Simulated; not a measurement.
**Choice of functional: LaP**

```
La P
1.0
     0.00000    3.01250    3.01250
     3.01250    0.00000    3.01250
     3.01250    3.01250    0.00000
La P
1 1
Direct
  0.00000 0.00000 0.00000
  0.50000 0.50000 0.50000
```

Atoms are numbered in the order listed.

The cell is COD entry 1538844, as deposited and not checked against the literature; nothing was relaxed.

Spin–orbit coupling is left out, though it moves levels of the heavy atoms by tenths of an eV or more.

One fixed cell is solved with several functionals by LAPW (all electrons), scalar-relativistically. A positive pressure means that the functional wants a larger cell.

Numerical set-up: a Γ-centred 10×10×10 k mesh, Fermi–Dirac smearing of 0.03 eV, basis error target 1 meV/atom, no spin polarisation.

Gaps under 0.4 eV may close at points that the mesh misses.

(1) One of the runs gave P (GPa) = 1.05, gap over the k mesh and a high-symmetry path (eV) = none, lowest level at Γ above −25 eV, from the valence-band top or, without a gap, the Fermi level (eV) = -15.28. Which setting was it?
A. PBE
B. r²SCAN
C. LDA
D. PBEsol

Results:

(1) A. The full set:
| setting | P (GPa) | gap over the k mesh and a high-symmetry path (eV) | lowest level at Γ above −25 eV, from the valence-band top or, without a gap, the Fermi level (eV) |
| --- | --- | --- | --- |
| PBE | 1.05 | none | -15.28 |
| LDA | -3.21 | none | -15.22 |
| PBEsol | -1.70 | none | -15.20 |
| r²SCAN | 1.85 | 0.05 | -15.98 |

Time and hardware: 4 timed runs behind this (inputs of 2 atoms) took 10 to 19 s of wall time each, on one thread of Arm Neoverse V1 or Intel Xeon Platinum 8259CL (Skylake/Cascade Lake). Launch command: `dft run input.yaml --threads 1 --pin off --max-ram 2048MiB --backend cpu --events-out ev --progress --plain --runs-dir out`. The hosts were shared, so the times are rough. The program was a development build.
